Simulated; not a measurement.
Method: DFT PBE, scalar-relativistic, plane waves, PAW. All cells share a 420 eV cutoff and Γ-centred k meshes spaced at most about 0.3 Å⁻¹ (about 0.25 or finer for metals, 2π included). No spin polarisation.

Each guess is relaxed in cell and atoms at zero pressure, on a coarse mesh first where it starts far from rest and then on a converged one. The steps can't lower the symmetry of the start, but it can rise. Energies are static (0 K, no zero-point motion).

This guess for MgAu isn't its lowest structure:

```cif
data_structure
_symmetry_space_group_name_H-M 'P 1'
_symmetry_Int_Tables_number 1
_cell_length_a 2.9508
_cell_length_b 2.9508
_cell_length_c 9.6374
_cell_angle_alpha 90.000
_cell_angle_beta 90.000
_cell_angle_gamma 120.000
_cell_volume 72.67
loop_
_atom_site_label
_atom_site_type_symbol
_atom_site_fract_x
_atom_site_fract_y
_atom_site_fract_z
_atom_site_occupancy
Mg1 Mg 0.00000 0.00000 0.00000 1
Au1 Au 0.00000 0.00000 0.50000 1
```

Task: Where does the relaxation end?

Result: P6/mmm at 36.3 Å³/atom → P6/mmm at 20.7 Å³/atom. Conventional cell: a = 2.939 Å, c = 5.541 Å. Around Mg lie 2 Au at 2.77 Å and 6 Mg at 2.94 Å; Au is surrounded by 2 Mg at 2.77 Å and 6 Au at 2.94 Å.

```
CELL_PARAMETERS angstrom
2.93917 0.00000 0.00000
-1.46958 2.54539 0.00000
0.00000 0.00000 5.54128
ATOMIC_POSITIONS crystal
Mg 0.00000 0.00000 0.00000
Au 0.00000 0.00000 0.50000
```

Task: Compare it with the lowest MgAu structure at this level.

Result: It lies 0.64 eV/atom above the lowest of the 6 forms computed, a structure that the Crystallography Open Database (COD) lists, of the caesium chloride type. Space group Pm-3m (No. 221), cubic, a = 3.306 Å. Mg is surrounded by 8 Au at 2.86 Å and 6 Mg at 3.31 Å; around Au lie 8 Mg at 2.86 Å and 6 Au at 3.31 Å. That form has 18.1 Å³/atom and no gap on its mesh, nor has the guess's end. Counting all near atoms (those within 1.25 times the shortest distance at each site; a plus sign parts nearer from farther groups), the guess's end has Mg 8, Au 8 and the lowest form has Mg 8+6, Au 8+6.

These runs have no spin–orbit coupling, which can matter for Au. Some candidate types were left out of the draw beforehand, so a known form may be missing.
